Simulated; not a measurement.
Two inputs for BeH4NF3

Cell: a Materials Project structure (computed, not necessarily an observed phase), atoms as given.

```cif
data_BeH4NF3
_symmetry_space_group_name_H-M 'Pc'
_symmetry_Int_Tables_number 7
_cell_length_a 5.8305
_cell_length_b 4.4870
_cell_length_c 14.2266
_cell_angle_alpha 90.000
_cell_angle_beta 113.772
_cell_angle_gamma 90.000
loop_
_atom_site_label
_atom_site_type_symbol
_atom_site_symmetry_multiplicity
_atom_site_Wyckoff_symbol
_atom_site_fract_x
_atom_site_fract_y
_atom_site_fract_z
Be1 Be 2 a 0.9473 0.8197 0.6776
Be3 Be 2 a 0.0348 0.3183 0.8175
H5 H 2 a 0.5666 0.2684 0.6378
H7 H 2 a 0.3056 0.4702 0.6191
H9 H 2 a 0.2981 0.0820 0.6199
H11 H 2 a 0.3282 0.2720 0.5234
H13 H 2 a 0.4317 0.7659 0.8604
H15 H 2 a 0.6983 0.5707 0.8815
H17 H 2 a 0.6960 0.9595 0.8802
H19 H 2 a 0.6643 0.7707 0.9761
N21 N 2 a 0.3745 0.2728 0.6009
N23 N 2 a 0.6233 0.7659 0.8991
F25 F 2 a 0.9535 0.1683 0.7059
F27 F 2 a 0.6866 0.7436 0.6049
F29 F 2 a 0.1616 0.7729 0.6399
F31 F 2 a 0.0328 0.6660 0.7890
F33 F 2 a 0.2907 0.2391 0.8937
F35 F 2 a 0.8151 0.2685 0.8520
```

One atom of each set is listed.

Reference run. The numbers come from a DFT calculation (PBE, plane waves and PAW, scalar-relativistic, 420 eV cutoff, Γ-centred 4×5×2 k-points, Fermi–Dirac smearing 0.02 eV).

**Question.** The input is changed as follows: `basis.ecutwfc`: not typed → 250 eV; `scf.lower_state_search`: not typed → light. What happens to V_zz (10²¹ V/m²) and η?

**Answer.** 

```csv
site,V_zz reference,η reference,V_zz changed,η changed
H5,3.11,0.05,2.83,0.06
H9,2.37,0.03,2.10,0.02
H13,3.15,0.05,2.86,0.05
H19,3.41,0.05,3.14,0.05
N21,1.54,0.71,1.35,0.74
N23,1.58,0.79,1.39,0.80
F25,7.55,0.43,6.31,0.43
F27,4.96,0.20,4.19,0.19
F29,5.71,0.75,4.80,0.73
F31,7.82,0.38,6.53,0.38
F33,4.97,0.23,4.20,0.22
F35,5.54,0.87,4.65,0.85
```

The largest change of V_zz is on F31, from 7.82 to 6.53. In per cent, |V_zz| changes by -12 to -8 on H, -12 on N, -17 to -15 on F (all sites that start above 0.5). The table leaves out 6 of the 18 sites, with |V_zz| up to 3.36; their tensors move by 0.28 at most along any direction. The statements above cover all sites. At these positions the changed run has forces up to 0.4 eV/Å, so its atoms aren't at their own equilibrium. SCF iterations: 8 and 9. New warnings: cutoff below recommended. In the changed run the cutoff of 250 eV lies below the one recommended for these PAW files, so its values aren't converged ones.

On the reference run: The lattice is static: at room temperature ammonium may turn and average the couplings of its hydrogen.

Cost: of two timed runs behind this (inputs of 36 atoms), the shorter needed 56 s of wall time and the longer 1.7 min, on one thread of Arm Neoverse V1. Launch command: `dft run input.yaml --threads 1 --pin off --max-ram 2560MiB --backend cpu --events-out ev --progress --plain --runs-dir out`. The hosts were shared with other jobs. The program was a development build.
